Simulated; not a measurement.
**NbTe2: the effect of functional**

The system is NbTe2.

```
CELL_PARAMETERS angstrom
3.74510 0.00000 0.00000
-1.87255 3.24335 0.00000
0.00000 0.00000 7.19561
ATOMIC_POSITIONS crystal
Te 0.33333 0.66667 0.25437
Te 0.66667 0.33333 0.74563
Nb 0.00000 0.00000 0.00000
```

Measurements of this composition are mostly on another form, of space group No. 12.

The cell isn't the ideal one: volume scaled by 1.02.

Alike in all runs:

- Program: an electronic-structure code
- Task: single point
- Potentials or basis: all-electron LAPW, scalar-relativistic
- Cutoff: 214 eV (chosen from the basis error)
- Basis error allowed: 0.002 eV/atom
- k mesh: 8 × 8 × 4
- Occupations: fermi-dirac, width 0.05 eV
- Spin: no spin polarisation

| functional | pressure (GPa) | largest force (eV/Å) |
| --- | --- | --- |
| LDA | ? | ? |
| PBEsol | -4.8 | 0.35 |
| r2SCAN | -2.1 | 0.31 |

Q: What does the run with functional LDA give?

A: Pressure -6.3 GPa; largest force 0.52 eV/Å.

Caveats: this functional lacks dispersion, which binds the layers, so the pressure and a relaxed spacing across them are unreliable (some runs).

Wall time of the runs with 3 atoms in the input: LDA single point, 14 s; PBEsol single point, 19 s; r2SCAN single point, 22 s. They ran on 2 threads of Intel Xeon at 2.7 GHz. This isn't a like-for-like benchmark. The hosts were shared, so the times are rough. The program was a development build.
